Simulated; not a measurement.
Input and command of a calculation (plane waves; scalar-relativistic PAW potentials unless the input names others):

```yaml
crystal:
  lattice:
    - [2.7513778946, 0.0, 0.0]
    - [-1.3756889473, 2.3827631521, 0.0]
    - [0.0, 0.0, 4.39535565]
  atoms:
    - { symbol: Ir, position: [0.6666666667, 0.3333333333, 0.75] }
    - { symbol: Ir, position: [0.3333333333, 0.6666666667, 0.25] }
basis:
  ecutwfc: 420
  ecutrho_ratio: 2
kpoints:
  mp_grid: { grid: [18, 18, 12] }
hamiltonian:
  xc: pbesol
scf:
  occupations: { method: gaussian, width: 0.15 }
  max_iter: 50
output:
  forces: true
  eigenvalues: true
  stress: true
```

```bash
dft run input.yaml --threads 1 --pin off --max-ram 2560MiB --backend cpu --events-out ev --progress --plain --runs-dir out
```

Abridged log:
```
Warning: basis.ecutrho_ratio = 2 (ecutrho = 840 eV) is below the records' recommended 1680 eV
Basis set: ecut = 420 eV, 573 PW (Γ), exchange–correlation on 32×32×60 points (8 copies of the dense FFT grid, shifted against one another)
Bands: 21, of which v1, the nominal top of the filled ones, is band 17 counted from 1 (16 counted from 0)
Symmetry: 24 space group operations
k-points: 259 of 3888
SCF iter   1: F=—  HF=-23597.909542 eV  |F-HF|=—  |Δ(HF+E_count)|=         —  Δρ=1.04e-2  dr2=1.74e-2  ethr=1.77e-3  ⟨swp⟩=4.5  Hψ=20483  notcnv=0
SCF iter   2: F=—  HF=-23597.908892 eV  |F-HF|=—  |Δ(HF+E_count)|=   6.50e-4  Δρ=5.99e-3  dr2=5.63e-3  ethr=5.12e-5  ⟨swp⟩=1.4  Hψ=8277  notcnv=0
SCF iter   3: F=—  HF=-23597.908293 eV  |F-HF|=—  |Δ(HF+E_count)|=   6.00e-4  Δρ=3.26e-4  dr2=1.56e-5  ethr=1.66e-5  ⟨swp⟩=2.0  Hψ=7624  notcnv=0
SCF iter   4: F=—  HF=-23597.908304 eV  |F-HF|=—  |Δ(HF+E_count)|=   1.16e-5  Δρ=4.32e-5  dr2=4.03e-7  ethr=4.60e-8  ⟨swp⟩=2.0  Hψ=7820  notcnv=0
SCF iter   5: F=-23597.908304 eV  HF=-23597.908304 eV  |F-HF|=2.98e-10  |Δ(HF+E_count)|=   6.71e-8  Δρ=5.17e-6  dr2=2.02e-9  ethr=1.19e-9  ⟨swp⟩=2.1  Hψ=8280  notcnv=0
SCF iter   6: F=-23597.908304 eV  HF=-23597.908304 eV  |F-HF|=7.28e-12  |Δ(HF+E_count)|=  8.73e-11  Δρ=6.33e-7  dr2=3.83e-11  ethr=5.93e-12  ⟨swp⟩=1.8  Hψ=16615  notcnv=0
SCF 1 converged in 6 iterations: F = -23597.908304 eV  dr2 = 3.83e-11
SCF converged after 6 iterations
Free energy (F): -23597.908304 eV
Harris-Foulkes:  -23597.908304 eV  (|F-HF|=7.28e-12)
Internal energy: -23597.882761 eV  (E = F + TS)
E sigma→0 (E₀):  -23597.895532 eV
Entropy (-TS):   -0.025543 eV (-12.772 meV/atom)
Fermi energy:    25.215692 eV
--- Forces (eV/Å), atoms counted from 1 ---
  atom   1  Ir     0.00000000     0.00000000     0.00000000
  atom   2  Ir     0.00000000     0.00000000     0.00000000
--- Stress (GPa, compression-positive) ---
       -9.127980       0.000000       0.000000
        0.000000      -9.127980       0.000000
        0.000000       0.000000      -3.669673
  P = ⅓ Tr σ = -7.3085 GPa (-73.085 kbar)
settings of this run that can trade accuracy for cost: basis.ecutrho_ratio < 4. Do not mix this run's numbers with those of runs without the same settings; the input reference describes each key
```

One setting here is unusual or wrong in general: a density cutoff too low for products of the waves, which reach up to 4 times the waves' cutoff (basis.ecutrho_ratio: not typed → 2). For this cell it did little harm to the result: the run converged in 6 SCF iterations (reference: 6) with an energy at zero smearing 0.02 meV/atom below the reference's, pressure -7.31 GPa, largest force 0.000 eV/Å, no gap on the mesh. A reference run from the same start on usual settings converged with pressure -7.30 GPa, largest force 0.000 eV/Å, no gap on the mesh.

The run took 6.8 s on 1 thread of AMD EPYC 7R13 Processor (Zen 3), on a shared host, peak memory 0.46 GiB.